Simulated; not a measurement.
How NbIr stores the work of compression

Level of theory: DFT r2SCAN, scalar-relativistic, plane waves, PAW. (500 eV cutoff, 14×14×12 k-mesh, Gaussian smearing of 0.10 eV, no spin polarisation)

Reference structure (relaxed):

```xyz
2
Lattice="2.8613 0.0000 0.0000 0.0000 2.8613 0.0000 0.0000 0.0000 3.8695" Properties=species:S:1:pos:R:3 pbc="T T T"
Nb    1.4307    1.4307    1.9348
Ir    0.0000    0.0000    0.0000
```

Cell and atoms were relaxed at each target pressure within the start's symmetry (P4/mmm), at zero temperature; other phases can be more stable under pressure. H = E + PV with P the target; E is the free energy at the smearing used, whose derivative the pressure is, per atom and counted from zero pressure.

Spin–orbit coupling is left out, which can shift energies with elements as heavy as these.

```tsv
P (GPa)	V (Å³/atom)	E − E0 (meV)	H − H0 (meV)
0	15.840	0.0	0.0
2	15.726	0.7	197.0
5	15.564	4.3	490.0
10	15.311	16.1	971.7
20	14.867	57.3	1913.1
40	14.130	193.2	3721.0
```

Task: Thermodynamics gives dH/dP = V along a relaxed path. Integrate V over P by the trapezoid rule and compare with the computed enthalpies.

Result: With 1 eV/Å³ = 160.22 GPa, each step adds the mean volume times ΔP / 160.22:
```csv
P (GPa),∫V dP (meV),H − H0 (meV),difference (meV)
2,197.0,197.0,0.0
5,490.0,490.0,0.0
10,971.7,971.7,0.0
20,1913.5,1913.1,0.4
40,3723.4,3721.0,2.4
```

V(P) curves upward, so the trapezoid rule runs high; integrating a smooth curve through the same points puts that excess at about 1.9 meV at 40 GPa, against the 2.4 meV found.

Task: At 40 GPa, how much of the enthalpy change is stored energy and how much is the PV term?

Result: E rises by 193 meV/atom and PV is 40 × 14.130 / 160.22 = 3528 meV/atom, so PV makes 95 % of ΔH. So between rival structures at high pressure a small difference in volume can outweigh the difference in energy: 1 % of this volume is worth 35.3 meV/atom at this pressure.

Task: What bulk modulus do the lowest pressures give, and how is the compression shared among the axes?

Result: From the pressures that the runs reached, -2.00 GPa (15.959 Å³) and 2.01 GPa (15.726 Å³), B = −ΔP/Δln V = 4.01 / 0.0147 = 274 GPa, a mean over that range. The linear compressibilities −Δln(length)/ΔP are 1.29 along a, 1.29 along b, 1.07 along c (in TPa⁻¹). With fixed angles they add up to 1/B: 3.66 against 3.66. Softest: a and b, at 35 % of the volume change per axis.

Timing: 7 of the runs behind this (inputs of 2 atoms) needed 34 s to 1.8 min of wall time each (median 48 s), on one thread of Arm Neoverse V1 (where recorded). Of these: r2SCAN cell relaxation, 1.8 min. Launch command of the longest: `dft run input.yaml --threads 1 --pin off --max-ram 2560MiB --backend cpu --events-out ev --progress --plain --runs-dir out`. Some hosts were shared, and the program was a development build.
